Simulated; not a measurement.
NaCoO2 (P6_3/mmc) from a database of computed structures, relaxed with r2SCAN. The symmetry is P6_3/mmc (No. 194, hexagonal); conventional cell a = 2.876 Å, c = 10.416 Å, 9.33 Å³ an atom. Around Na lie 6 O at 2.32 Å; around Co lie 6 O at 1.93 Å; around O lie 3 Co at 1.93 Å and 3 Na at 2.32 Å.

```yaml
crystal:
  lattice:
    - [2.87619, 0.00000, 0.00000]
    - [-1.43809, 2.49085, 0.00000]
    - [0.00000, 0.00000, 10.41638]
  atoms:
    - { symbol: Na, position: [0.66667, 0.33333, 0.25000] }
    - { symbol: Na, position: [0.33333, 0.66667, 0.75000] }
    - { symbol: Co, position: [0.00000, 0.00000, 0.50000] }
    - { symbol: Co, position: [0.00000, 0.00000, 0.00000] }
    - { symbol: O, position: [0.33333, 0.66667, 0.40538] }
    - { symbol: O, position: [0.66667, 0.33333, 0.59462] }
    - { symbol: O, position: [0.66667, 0.33333, 0.90538] }
    - { symbol: O, position: [0.33333, 0.66667, 0.09462] }
```

The questions ask for values computed with an electronic-structure code on this geometry. Calculated for a static, non-magnetic cell.

Given (12×12×4 mesh): With r2SCAN the valence top lies at Γ–M (0.33 of the way from Γ) and the conduction bottom at Γ–M (0.52 of the way from Γ), 1.72 eV higher; the smallest vertical gap, at Γ–M (0.50 of the way from Γ), is 1.81 eV.

Task: Estimate the gap with PBE on 12×12×4.

Result: PBE gives an indirect gap of 0.93 eV, from Γ–M (0.33 of the way from Γ) to Γ–M (0.50 of the way from Γ); the least direct gap is 1.00 eV at Γ–M (0.50 of the way from Γ). The gap differs by -0.79 eV from r2SCAN's.

Task: Estimate the gap with HSE06 on 6×6×2.

Result: The HSE06 gap is indirect, 4.04 eV (Γ–M (0.33 of the way from Γ) to Γ–M (0.50 of the way from Γ)), below the direct gap of 4.18 eV at Γ–M (0.50 of the way from Γ). The gap differs by +2.32 eV from r2SCAN's.

Task: What does PBE0 give for the gap (6×6×2 mesh)?

Result: PBE0 gives an indirect gap of 4.82 eV, from Γ–M (0.33 of the way from Γ) to Γ–M (0.50 of the way from Γ); the least direct gap is 4.96 eV at Γ–M (0.50 of the way from Γ). The gap differs by +3.10 eV from r2SCAN's.

Where an edge lies off the special points, it is a point of the mesh or the k point where a search put PBE's edge or least direct gap, reused for the other functionals, whose own edges may lie a little apart.

The meshes of the hybrids are coarse, so their gaps aren't converged to the digits shown.

Wall-clock times with 8 atoms in the input: PBE band structure, 5 s; r2SCAN single point, 7.6 s; PBE relaxation, 13 s; r2SCAN relaxation, 19 s; PBE0 single point, 62 s; HSE06 single point, 63 s. They ran on 4 threads of Arm Neoverse V1. Launch command: `dft run input.yaml --threads 4 --pin off --max-ram 5529MiB --backend cpu --events-out ev --progress --plain --runs-dir out`. The times give a sense of scale, and aren't a controlled comparison. The hosts were shared, so the times are rough. The program was a development build.
